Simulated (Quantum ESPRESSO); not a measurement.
LaP:

```
CELL_PARAMETERS angstrom
0.00000 3.01250 3.01250
3.01250 0.00000 3.01250
3.01250 3.01250 0.00000
ATOMIC_POSITIONS crystal
La 0.00000 0.00000 0.00000
P 0.50000 0.50000 0.50000
```

| Quantity | Value |
| --- | --- |
| Program | Quantum ESPRESSO 7.5 |
| Task | phonons |
| Functional | vdW-DF-cx |
| Potentials or basis | GBRV 1.5 PBE |
| Cutoff | 612 eV |
| Density cutoff | 4898 eV |
| k mesh | 8 × 8 × 8 |
| Occupations | cold, width 0.2 eV |
| Spin | no spin polarisation |
| Mixing beta | 0.5 |
| Most SCF iterations | 120 |
| SCF threshold | 4e-10 Ry |

The cell and the atoms were relaxed first, to 26.92 Å³/atom (a = 4.239 Å, b = 4.239 Å, c = 4.239 Å, α = 60.00°, β = 60.00°, γ = 60.00°), and the response was taken there.

What is the highest optical frequency at the zone centre?

147 cm⁻¹, a mode of symmetry T1u (IR).

Optical modes at Γ, degenerate ones joined:
```
cm⁻¹  components  symmetry  active in
 147           3       T1u         IR
```

Caveat: the potentials were made for another functional, which shifts forces and pressure.

Time and hardware: the vdW-DF-cx phonon run behind this took 3 min of wall time on 4 MPI ranks of AMD EPYC 9R45 (Zen 5). The host was shared with other jobs, which can slow a run.
